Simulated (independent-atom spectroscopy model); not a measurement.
k-ratios are calculated against notional pure-element standards by Monte Carlo with 8000 tracks; absorption is included, secondary fluorescence is not, and H to Be give no line.

Question: At 20 keV and take-off angle 40° a compound of density 11.218 g/cm³ gives the k-ratios In Lα 0.213, Pd Lα 0.728. It holds only these elements. What is its simplest formula?

Answer: The composition follows by iterating the matrix correction: InPd₃, with mass fractions In 26.5 %, Pd 73.5 %. The matrix corrections, mass fraction over k-ratio, are In 1.24, Pd 1.01; the escaping fractions of the generated X-rays are In 0.68, Pd 0.80.

Run: 0.81 s of CPU time on 1 thread of Intel(R) Xeon(R) Processor @ 2.60GHz (shared host), peak memory 0.87 GiB. The time includes the standards where they had not yet been cached.
